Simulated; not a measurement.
**Density of states of Sr2N**

```xyz
3
Lattice="1.8811 1.0861 6.5297 -1.8811 1.0861 6.5297 0.0000 -2.1721 6.5297" Properties=species:S:1:pos:R:3 pbc="T T T"
Sr    0.0000    0.0000    5.1695
Sr    0.0000    0.0000   14.4195
N     0.0000    0.0000    0.0000
```

The conventional cell has a = 3.762 Å, b = 3.762 Å, c = 19.589 Å, α = 90.00°, β = 90.00°, γ = 120.00°. Around Sr (atom 1) lie 3 N at 2.56 Å. N (atom 3) has 6 Sr at 2.56 Å as nearest neighbours.

The cell is COD entry 1535927, as deposited and not checked against the literature; nothing was relaxed.

The calculation used DFT, PBE, all-electron LAPW, scalar-relativistic.

The runs use a Γ-centred 8×8×8 k mesh, Fermi–Dirac smearing of 0.03 eV, basis error target 1 meV/atom, no spin polarisation.

States per eV and cell, averaged over 0.6 eV, from -3.4 to 3.6 eV, with energies (bin centres) from the Fermi level; empty bins are left out. 

```csv
E (eV),total
-3.2,0.07
-2.6,1.58
-2.0,2.98
-1.4,5.41
-0.8,0.60
-0.2,1.10
0.4,1.39
1.0,0.87
1.6,3.06
2.2,2.16
2.8,1.50
3.4,2.33
```

Time and hardware: the run behind this (3 atoms in its input) needed 44 s of wall time on one thread (processor not recorded). The program was a development build.
